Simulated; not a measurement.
Input and command of a plane-wave DFT calculation:

```yaml
crystal:
  lattice:
    - [4.1118857337, 0.0, 0.0]
    - [0.0, 4.1118857337, 0.0]
    - [0.0, 0.0, 4.1118857337]
  atoms:
    - { symbol: Sr, position: [0.0, 0.0, 0.0] }
    - { symbol: Tl, position: [0.5021495818, 0.4978504182, 0.5] }
basis:
  ecutwfc: 420
kpoints:
  mp_grid: { grid: [14, 14, 14] }
hamiltonian:
  xc: pbe
scf:
  occupations: { method: gaussian, width: 0.15 }
output:
  forces: true
  stress: true
  eigenvalues: true
```

```bash
dft run input.yaml --threads 1 --pin off --max-ram 2560MiB --backend cpu --events-out ev --progress --plain --runs-dir out
```

Processor: AMD EPYC 7R43 64-Core Processor (Zen 3), 1 thread, on a host shared with other jobs.

Q: Estimate time, memory and problem size.

A: About 46 s on 1 thread of AMD EPYC 7R43 64-Core Processor (Zen 3) (shared host), peak memory 0.8 GiB. It solves 16 bands at 456 k points (the mesh reduced by the symmetry that the task leaves, which can be less than the crystal's) with about 1357 plane waves, in 6 SCF iterations.
